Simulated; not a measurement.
# CsI: enthalpy under pressure, worked through

Method: DFT PBEsol, scalar-relativistic, plane waves, PAW. Settings: 420 eV cutoff, 6×6×6 k-mesh, Gaussian smearing of 0.02 eV, no spin polarisation.

Reference structure (relaxed):

```
Cs I
1.0
     0.00000    3.81880    3.81880
     3.81880    0.00000    3.81880
     3.81880    3.81880    0.00000
Cs I
1 1
Direct
  0.00000 0.00000 0.00000
  0.50000 0.50000 0.50000
```

Cell and atoms were relaxed at each target pressure within the start's symmetry (Fm-3m), at zero temperature; other phases can be more stable under pressure. H = E + PV with P the target; E is the free energy at the smearing used, whose derivative the pressure is, per atom and counted from zero pressure. The mesh named is that at zero pressure; some other pressures ran on another.

Spin-orbit coupling is left out, which matters for the bands and energies of heavy elements.

```tsv
P (GPa)	V (Å³/atom)	E − E0 (meV)	H − H0 (meV)
0	55.690	0.0	0.0
1	51.407	12.4	333.3
4	44.640	110.4	1224.8
12	37.140	456.4	3238.2
25	31.722	1054.5	6004.3
50	26.688	2184.5	10513.2
90	21.877	4249.4	16538.6
```

Task: Thermodynamics gives dH/dP = V along a relaxed path. Integrate V over P by the trapezoid rule and compare with the computed enthalpies.

Result: With 1 eV/Å³ = 160.22 GPa, each step adds the mean volume times ΔP / 160.22:
| P (GPa) | ∫V dP (meV) | H − H0 (meV) | difference (meV) |
| --- | --- | --- | --- |
| 1 | 334.2 | 333.3 | 1.0 |
| 4 | 1233.4 | 1224.8 | 8.6 |
| 12 | 3275.2 | 3238.2 | 37.0 |
| 25 | 6068.9 | 6004.3 | 64.6 |
| 50 | 10626.0 | 10513.2 | 112.8 |
| 90 | 16688.4 | 16538.6 | 149.8 |

V(P) curves upward, so the trapezoid rule runs high; integrating a smooth curve through the same points puts that excess at about 155.5 meV at 90 GPa, against the 149.8 meV found. What is left comes from the shape of V(P) between points this far apart, and from the mesh, the smearing and the stress tolerance.

Task: At 90 GPa, how much of the enthalpy change is stored energy and how much is the PV term?

Result: E rises by 4249 meV/atom and PV is 90 × 21.877 / 160.22 = 12289 meV/atom, so PV makes 74 % of ΔH. So between rival structures at high pressure a small difference in volume can outweigh the difference in energy: 1 % of this volume is worth 122.9 meV/atom at this pressure.

Task: What bulk modulus do the lowest pressures give?

Result: From the pressures that the runs reached, -1.01 GPa (64.712 Å³) and 1.00 GPa (51.407 Å³), B = −ΔP/Δln V = 2.01 / 0.2302 = 9 GPa, a mean over that range. Where layers or molecules are held by dispersion forces, this functional describes the zero-pressure volume and B poorly.

Task: The gap is 3.645 eV at -1.01 GPa and 4.075 eV at 1.00 GPa. What pressure coefficient and volume deformation potential follow?

Result: dE_g/dP = 213.9 meV/GPa, and a_V = dE_g/d ln V = −B dE_g/dP = -1.87 eV. If the edges move to other points of the zone within the range, this is a mean of two slopes. Gaps are Kohn–Sham gaps over the whole zone.

This rock-salt form isn't the usual stable structure of the compound.

Cost: 15 of the runs behind this (inputs of 2 atoms) needed 4.3 to 17 s of wall time each (median 9.1 s), on 1 to 2 threads of Intel Xeon Platinum 8259CL (Skylake/Cascade Lake), where recorded. Of these: PBEsol cell relaxation, 11 s on 2 threads. Some hosts were shared, and the program was a development build.
